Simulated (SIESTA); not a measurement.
KMgF3: equation of state with PBE

KMgF3:

```
CELL_PARAMETERS angstrom
3.98590 0.00000 0.00000
0.00000 3.98590 0.00000
0.00000 0.00000 3.98590
ATOMIC_POSITIONS crystal
K 0.50000 0.50000 0.50000
Mg 0.00000 0.00000 0.00000
F 0.00000 0.00000 0.50000
F 0.00000 0.50000 0.00000
F 0.50000 0.00000 0.00000
```

```
Program             : SIESTA 5.4.2
Task                : equation of state
Functional          : PBE
Potentials or basis : PseudoDojo 0.4 standard (PBE files)
Basis               : DZP (energy shift 0.003 Ry; two zetas on semicore shells; d shell added on K)
Grid cutoff         : 800 Ry
Energy shift        : 0.003 Ry
k mesh              : 7 × 7 × 7
Occupations         : fermi-dirac, width 0.05 eV
Spin                : no spin polarisation
```

```yaml
Equilibrium_volume: "13.43 Å³/atom (rough: see the caveat)"
Bulk_modulus: 69 GPa (rough)
```

Energy against volume, from the lowest point:
```
volume (Å³/atom)  energy (meV/atom)
          11.905              46.41
          12.159              30.96
          12.412              19.11
          12.665              10.37
          12.918               4.44
          13.172               1.04
          13.425               0.00
```

All runs of the series together: 9.5 min on 1 thread of Arm Neoverse V1, on a shared host.

Caveat: the minimum lies near or beyond the end of the volumes run; the basis of atomic orbitals isn't converged, which shifts pressures, moduli and gaps.
